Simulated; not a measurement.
A plane-wave DFT run (scalar-relativistic PAW potentials unless the input names others): input and command.

```yaml
crystal:
  lattice:
    - [3.8080256432, 0.0, 0.0]
    - [0.0, 3.8080256432, 0.0]
    - [0.0, 0.0, 24.868262629]
  atoms:
    - { symbol: O, position: [0.0, 0.0, 0.3015892229] }
    - { symbol: O, position: [0.5, 0.5, 0.3015892229] }
    - { symbol: Sn, position: [0.0, 0.5, 0.3477129808] }
    - { symbol: Sn, position: [0.5, 0.0, 0.4538762421] }
    - { symbol: O, position: [0.0, 0.0, 0.5] }
    - { symbol: O, position: [0.5, 0.5, 0.5] }
    - { symbol: Sn, position: [0.0, 0.5, 0.5461237579] }
    - { symbol: Sn, position: [0.5, 0.0, 0.6522870192] }
    - { symbol: O, position: [0.0, 0.0, 0.6984107771] }
    - { symbol: O, position: [0.5, 0.5, 0.6984107771] }
basis:
  ecutwfc: "40 Ry/bohr"
kpoints:
  mp_grid: { grid: [9, 9, 1] }
hamiltonian:
  xc: r2scan
scf:
  occupations: { method: gaussian, width: 0.05 }
  max_iter: 80
output:
  forces: true
  eigenvalues: true
  stress: true
efield:
  axis: 3
  dipole_correction: true
  ramp_width: 0.04
```

```bash
dft run input.yaml --threads 1 --pin off --max-ram 2560MiB --backend cpu --events-out ev --progress --plain --runs-dir out
```

Problem. Will this input run?

Solution. The program refuses it, because of a cutoff in the wrong unit (basis.ecutwfc: 500 → "40 Ry/bohr"). With the sound run's settings it is accepted.

Abridged log:
```
Error: YAML parse error: error: line 18 column 12: unknown unit factor `Ry/bohr`
  --> <input>:18:12
   |
16 |     - { symbol: O, position: [0.5, 0.5, 0.6984107771] }
17 | basis:
18 |   ecutwfc: "40 Ry/bohr"
   |            ^ unknown unit factor `Ry/bohr`
19 | kpoints:
20 |   mp_grid: { grid: [9, 9, 1] }
   |
```